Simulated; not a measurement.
# ZrS: an elastic run with SCF threshold 0.0001 eV

Computed with an electronic-structure code, DFT PBEsol, scalar-relativistic, plane waves, PAW.

Launched with:
```bash
dft run input.yaml --threads 1 --pin off --max-ram 3072MiB --backend cpu --events-out ev --progress --plain --runs-dir out
```

Input (bare energies are in eV):
```yaml
crystal:
  lattice:
    - [0.0, 2.5845856151, 2.5845856151]
    - [2.5845856151, 0.0, 2.5845856151]
    - [2.5845856151, 2.5845856151, 0.0]
  atoms:
    - { symbol: Zr, position: [0.0, 0.0, 0.0] }
    - { symbol: S, position: [0.5, 0.5, 0.5] }
basis:
  ecutwfc: 420
kpoints:
  mp_grid: { grid: [14, 14, 14] }
hamiltonian:
  xc: pbesol
scf:
  occupations: { method: fermi_dirac, width: 0.15 }
  convergence: { dr2_threshold: 0.0001 }
output:
  forces: true
  stress: true
  eigenvalues: true
elastic:
  mode: relaxed_ion
  stencil: two_point
```

From the output:
```
--- Elastic constants: 2 strain directions × 2 members + reference (group order 48) ---
  dense FFT box of the reference and of every strained cell: 25×25×25
  strains applied: 11, 23; error gains: componentwise 1.00 (the most a stress slope's error grows in a printed constant), spectral 1.73 (1 for all six strains in a standard setting)
  C = ∂σ_k/∂η_j (tension-positive GPa; Voigt order 11 22 33 23 13 12):
       347.219     46.313     46.313      0.000     -0.000      0.000
        46.313    347.219     46.313      0.000      0.000      0.000
        46.313     46.313    347.219      0.000      0.000      0.000
        -0.000      0.000      0.000     22.398      0.000     -0.000
        -0.000      0.000      0.000      0.000     22.398     -0.000
         0.000     -0.000      0.000      0.000     -0.000     22.398
  reference stress σ⁰ (GPa):      0.000      0.000      0.000     -0.000     -0.000     -0.000
  C* (energy form; C + prestress term) asymmetry max|C*_kj − C*_jk| = 1.421e-14 GPa — a small one proves nothing (zero by symmetry where the batch's group is 432, −43m or m−3m); a large one is finite-difference/SCF noise where every solve ...
  moduli (Voigt/Reuss/Hill, GPa): K = 146.61/146.61/146.61   G = 73.62/33.96/53.79   E = 143.79   ν = 0.337
  mechanically stable: yes (min eigenvalue of sym C = 22.40 GPa)
  strain η (Voigt 11):  stress-route row diagonal C_11 = 347.22 GPa, energy-path curvature d²(F+E_count+ΔE)/dδ²/Ω₀ = 347.82 GPa
         δ    σ_11 (GPa) F (eV) n_scf n_hpsi n_pw
    -2.000e-3      -0.7033       -5016.6507671       3   50476    692   relax 0 steps, max|allowed force component| 4.93e-30 eV/Å
     2.000e-3       0.6855       -5016.6507705       2   32631    692   relax 0 steps, max|allowed force component| 4.93e-31 eV/Å
  strain η (Voigt 23):  stress-route row diagonal C_44 = 22.40 GPa, energy-path curvature d²(F+E_count+ΔE)/dδ²/Ω₀ = 26.57 GPa
         δ    σ_23 (GPa) F (eV) n_scf n_hpsi n_pw
    -2.000e-3      -0.0434       -5016.6509073       2   65044    692   relax 0 steps, max|allowed force component| 9.47e-30 eV/Å
     2.000e-3       0.0462       -5016.6509077       2   56585    692   relax 0 steps, max|allowed force component| 2.07e-30 eV/Å
```

It took 21 s on 1 thread of AMD EPYC 7R13 Processor (Zen 3), with other jobs on the host, peak memory 0.54 GiB.

Beside the reference run (Settings: 420 eV plane-wave cutoff, Γ-centred 14×14×14 mesh, Fermi-Dirac smearing of 0.15 eV. No spin polarisation.), the elastic coefficients (GPa; two-point stencil, strain 0.002 and ions relaxed unless stated):
| setting | C11 | C12 | C44 |
| --- | --- | --- | --- |
| reference run | 347.8 | 46.1 | 25.5 |
| SCF threshold 0.0001 eV | 347.2 | 46.3 | 22.4 |

In a metal, frequencies and elastic constants depend on the k mesh and the smearing, soft modes and shear constants most. A semilocal functional can close a gap that the real compound has.